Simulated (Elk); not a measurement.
The system is NiO.

```xyz
2
Lattice="0.0000 2.0859 2.0859 2.0859 0.0000 2.0859 2.0859 2.0859 0.0000" Properties=species:S:1:pos:R:3 pbc="T T T"
Ni    0.0000    0.0000    0.0000
O     2.0859    2.0859    2.0859
```

Base run:

| Quantity | Value |
| --- | --- |
| Program | Elk 11.2.3 (patched build) |
| Functional | PBEsol |
| Potentials or basis | APW+lo |
| rgkmax | 8 |
| k mesh | 8 × 8 × 8 |
| Occupations | fermi-dirac, width 0.05 eV |
| Spin | collinear spin, ferromagnetic start |
| Seed fields in the spheres | [1.0, 0.0] a.u. |
| Hubbard terms | Ni d U = 2 eV |

Its results: band gap on the k mesh 0.16 eV, indirect (least direct gap 1.17 eV); net moment -2.00 μB per cell; site moments Ni -1.67; O -0.29 μB.

**Question.** After a change of settings the same cell gave: band gap on the k mesh none (metal or under the smearing width); net moment 1.08 μB per cell; site moments Ni +0.93; O +0.14 μB. Which change was it?
A. hubbard terms from Ni d U = 2 eV to Ni d U = 6 eV; dft+u from [[1, 1], [1, 2, 0.073499, 0.0]] to [[1, 1], [1, 2, 0.220496, 0.0]]
B. hubbard terms from Ni d U = 2 eV to none
C. hubbard terms from Ni d U = 2 eV to Ni d U = 4 eV; dft+u from [[1, 1], [1, 2, 0.073499, 0.0]] to [[1, 1], [1, 2, 0.146997, 0.0]]

**Answer.** B.

The U term pushes filled and empty states of the shell apart.

Caveats: no other magnetic states were tried; a cell with one magnetic atom can't hold antiferromagnetic order, which such compounds often take; some core charge leaks from the spheres; the moments came out against the seed fields (some runs); their overall sign has no meaning (some runs); semilocal functionals often make such compounds metallic where correlation or magnetic order opens a gap, which also shifts bond lengths (some runs).

Cost: 4 timed runs behind this (inputs of 2 atoms) took 89 s to 1.9 min of wall time each, on 2 threads of Arm Neoverse V1. Launch command: `OMP_NUM_THREADS=2 elk`. The hosts were shared, so the times are rough.
